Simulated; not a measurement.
CdO:

```xyz
4
Lattice="3.6439 0.0000 0.0000 -1.8219 3.1557 0.0000 0.0000 0.0000 5.7285" Properties=species:S:1:pos:R:3 pbc="T T T"
Cd    0.0000    2.1038    5.7208
Cd    1.8219    1.0519    2.8566
O     0.0000    2.1038    2.2126
O     1.8219    1.0519    5.0768
```

Measurements of this composition are mostly on another form, of space group No. 225.

| Item | Value |
| --- | --- |
| Program | unnamed code |
| Task | single point |
| Functional | PBE |
| Potentials or basis | all-electron LAPW, scalar-relativistic |
| Cutoff | 352 eV (chosen from the basis error) |
| Basis error allowed | 0.001 eV/atom |
| k mesh | 8 × 8 × 5 |
| Occupations | fermi-dirac, width 0.05 eV |
| Spin | no spin polarisation |

On this cell: pressure 2.6 GPa; largest force 0.007 eV/Å; band gap on the k mesh none (metal or under the smearing width).

The same run follows on a disturbed copy (atoms moved at random, drawn with an rms of 0.05 Å):

```
CELL_PARAMETERS angstrom
3.64389 0.00000 0.00000
-1.82195 3.15571 0.00000
0.00000 0.00000 5.72849
ATOMIC_POSITIONS crystal
Cd 0.33634 0.66832 0.00721
Cd 0.67135 0.33559 0.50584
O 0.32214 0.65185 0.38468
O 0.65250 0.32506 0.88577
```

Problem. What changes?

Solution. The energy (extrapolated to zero smearing) moves by +7.9 meV/atom; pressure 3.0 GPa; largest force 0.454 eV/Å; band gap on the k mesh none (metal or under the smearing width).

Forces on the atoms (eV/Å):
```
Cd  -0.208 -0.146 -0.343
Cd  -0.170 -0.267 -0.194
O    0.161  0.271  0.326
O    0.217  0.141  0.211
```

Stress tensor (GPa, compression positive):
```
 2.23 -0.22 -0.76
-0.22  1.50 -0.84
-0.76 -0.84  5.14
```

Cost: of two timed runs behind this (PBE single point; inputs of 4 atoms), the shorter took 20 s of wall time and the longer 1.8 min, on 2 threads of Intel Xeon Platinum 8488C (Sapphire Rapids). Launch command: `dft run input.yaml --threads 2 --pin off --max-ram 6144MiB --backend cpu --events-out ev --progress --plain --runs-dir out`. The hosts were shared, so the times are rough. The program was a development build.
